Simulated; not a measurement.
A run of the program is set up as follows.

File input.yaml:

```yaml
crystal:
  lattice:
    - [-1.83855, 1.83855, 3.0941]
    - [1.83855, -1.83855, 3.0941]
    - [1.83855, 1.83855, -3.0941]
  atoms:
    - { symbol: "Y", position: [0.0, 0.0, 0.0] }
    - { symbol: C, position: [0.6049, 0.6049, 0.0] }
    - { symbol: C, position: [0.3951, 0.3951, 0.0] }
hamiltonian:
  xc: r2scan
  pseudopotentials: { kind: paw }
  hubbard: { sites: [{ species: "Y", l: d, u_eff: 6.0 }] }
kpoints:
  mp_grid: { grid: [10, 10, 10] }
  band_path:
    path:
      - [[0.0, 0.0, 0.0], [0.0, 0.0, 0.5], [-0.1765436914, 0.1765436914, 0.5], [-0.3382718457, 0.3382718457, 0.3382718457], [0.0, 0.0, 0.0], [0.5, 0.5, -0.5], [0.3382718457, 0.6617281543, -0.3382718457], [0.0, 0.5, 0.0], [0.25, 0.25, 0.25], [0.5, 0.5, -0.1765436914], [0.5, 0.5, -0.5]]
      - [[0.0, 0.0, 0.5], [0.25, 0.25, 0.25]]
    npoints: 14
scf:
  occupations: { method: fermi_dirac, width: 0.05 }
  n_extra_bands: 7
output:
  forces: true
  stress: true
  eigenvalues: true
  fatbands: false
```

Potentials or basis: built-in PAW.

Command:

```bash
$ dft run input.yaml --threads 2 --pin off --max-ram 5632MiB --backend cpu --events-out ev --progress --plain --runs-dir out
```

Q: What does it give for the pressure?

A: 6.4 GPa.

Q: What does it give for the band gap on the k mesh?

A: None (metal or under the smearing width).

Eigenvalues of the final occupation matrices:
```csv
site,spin,trace,eigenvalues
site 1,1,0.77,0.05 0.16 0.17 0.17 0.23
```

Caveat: U without spin polarisation on a metal has little footing; the PAW data sets come from PBE, with cores solved anew for the run's functional, which leaves a small shift of forces and pressure; the U is typed as a test and isn't derived for this compound.

The r2SCAN+U band structure behind this (3 atoms in its input) took 7.5 s of wall time on 2 threads of Arm Neoverse V2, with a peak memory of 0.54 GiB. The host was shared with other jobs. The program was a development build.
